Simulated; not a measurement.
The cell is a 5-atom cell of RbCdF₃ (Pm-3m) from a materials database; cell and atoms were relaxed with r2SCAN. It is cubic, Pm-3m (No. 221); a = 4.415 Å in the conventional setting, 17.21 Å³ an atom. Around Rb lie 12 F at 3.12 Å; around Cd lie 6 F at 2.21 Å; around F lie 2 Cd at 2.21 Å and 4 Rb at 3.12 Å.

```cif
data_structure
_symmetry_space_group_name_H-M 'Pm-3m'
_symmetry_Int_Tables_number 221
_cell_length_a 4.4146
_cell_length_b 4.4146
_cell_length_c 4.4146
_cell_angle_alpha 90.000
_cell_angle_beta 90.000
_cell_angle_gamma 90.000
_cell_volume 86.03
loop_
_atom_site_label
_atom_site_type_symbol
_atom_site_symmetry_multiplicity
_atom_site_Wyckoff_symbol
_atom_site_fract_x
_atom_site_fract_y
_atom_site_fract_z
_atom_site_occupancy
Rb1 Rb 1 a 0.00000 0.00000 0.00000 1
Cd1 Cd 1 b 0.50000 0.50000 0.50000 1
F1 F 3 c 0.00000 0.50000 0.50000 1
```

5 runs of the program on this cell differ in the functional (and in the settings that go with it). Levels are in eV from each run's valence top; v1 is the last filled band, c1 the first empty one.

Run A, mean stress +1.2 GPa (compression positive):
```
point     v4     v3     v2     v1    c1     c2
    Γ  -1.98  -1.78  -1.78  -1.78  5.98  10.77
    X  -1.95  -1.74  -1.74  -1.67  8.64   9.91
    M  -1.85  -1.85  -1.56   0.00  9.78  11.88
```

Run B, mean stress +3.3 GPa (compression positive):
```
point     v4     v3     v2     v1    c1    c2
    Γ  -1.71  -1.57  -1.57  -1.57  3.23  8.16
    X  -1.72  -1.67  -1.48  -1.48  5.76  7.24
    M  -1.59  -1.59  -1.31   0.00  6.86  9.17
```

Run C, mean stress 0.0 GPa (compression positive):
```
point     v4     v3     v2     v1    c1    c2
    Γ  -1.82  -1.66  -1.66  -1.66  3.96  8.73
    X  -1.81  -1.60  -1.58  -1.58  6.49  7.92
    M  -1.69  -1.69  -1.42   0.00  7.58  9.83
```

Run D, mean stress -3.9 GPa (compression positive):
```
point     v4     v3     v2     v1    c1    c2
    Γ  -1.73  -1.60  -1.60  -1.60  2.91  7.91
    X  -1.75  -1.72  -1.49  -1.49  5.50  6.92
    M  -1.60  -1.60  -1.32   0.00  6.62  8.89
```

Run E, mean stress -0.9 GPa (compression positive):
```
point     v4     v3     v2     v1     c1     c2
    Γ  -2.03  -1.82  -1.82  -1.82   6.48  11.15
    X  -1.99  -1.79  -1.79  -1.62   9.15  10.35
    M  -1.90  -1.90  -1.61   0.00  10.28  12.31
```

Task: Match the runs to LDA, PBE, r2SCAN, PBE0, r2SCAN0.

Result: A is PBE0, B is PBE, C is r2SCAN, D is LDA, E is r2SCAN0. In order of the gap: LDA 2.91, PBE 3.23, r2SCAN 3.96, PBE0 5.98, r2SCAN0 6.48 eV. The stress vanishes for r2SCAN, which relaxed the cell.

The values are computed, spin-unpolarised, and not measurements.

The runs are scalar-relativistic, without spin-orbit coupling.

The program warns that its thresholds are loose for a hybrid's stress.

The meshes of the hybrids are coarse, so their gaps aren't converged to the digits shown.

Wall time of the runs with 5 atoms in the input: LDA single point, 0.87 s; PBE band structure, 1.5 s; r2SCAN single point, 2.4 s; PBE relaxation, 3.4 s; r2SCAN relaxation, 6.3 s; PBE0 single point, 19 s; r2SCAN0 single point, 27 s. They ran on 4 threads of Arm Neoverse V2. Launch command: `dft run input.yaml --threads 4 --pin off --max-ram 5529MiB --backend cpu --events-out ev --progress --plain --runs-dir out`. Each time covers all that its run computed. The hosts were shared, and the program was a development build.
